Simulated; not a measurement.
The system is MnAu.

```
Au Mn
1.0
     3.20776    0.00000    0.00000
     0.00000    3.20776    0.00000
     0.00000    0.00000    3.20776
Au Mn
1 1
Direct
  0.00000 0.00000 0.00000
  0.50000 0.50000 0.50000
```

The cell comes from a database or a generator and needn't be the stable form of this composition.

- Program: an electronic-structure code
- Task: relaxation of cell and atoms
- Functional: BLYP
- Dispersion: D3(BJ)
- Potentials or basis: built-in PAW
- Cutoff: 420 eV (not typed: the program's choice for these potentials)
- k mesh: 8 × 8 × 8
- Occupations: fermi-dirac, width 0.05 eV
- Spin: collinear spin, ferromagnetic start
- Starting moments: [0.0, 4.0] μB

At the start: volume 16.50 Å³/atom.

Where does the relaxation end?

It ends after 5 steps and the volume is 16.04 Å³/atom (-2.8 %); space group Pm-3m (No. 221, to 0.05 Å); moment 3.89 μB per cell.

The path:
```
step  energy change (eV)  largest force (eV/Å)  volume (Å³)
   1              0.0000                0.0000        33.01
   2             -0.0059                0.0000        31.53
   3             -0.0094                0.0000        32.14
   4             -0.0095                0.0000        32.09
   5             -0.0091                0.0000        32.09
```

Final structure:
```yaml
crystal:
  lattice:
    - [3.17774, 0.00000, 0.00000]
    - [0.00000, 3.17774, 0.00000]
    - [0.00000, 0.00000, 3.17774]
  atoms:
    - { symbol: Au, position: [0.00000, 0.00000, 0.00000] }
    - { symbol: Mn, position: [0.50000, 0.50000, 0.50000] }
```

Caveat: the plane-wave basis is chosen anew once the cell has moved, so the energies of steps on either side of that aren't comparable; pairwise dispersion overbinds metals, which lowers pressure and volume; the PAW data sets come from PBE, with cores solved anew for the run's functional, which leaves a small shift of forces and pressure.

Run time: the BLYP+D3(BJ) cell relaxation behind this (2 atoms in its input) took 38 s on 2 threads of AMD EPYC (Zen 3), with a peak memory of 0.38 GiB. Launch command: `dft run input.yaml --threads 2 --pin off --max-ram 5632MiB --backend cpu --events-out ev --progress --plain --runs-dir out`. The host was shared, so the time is rough. The program was a development build.
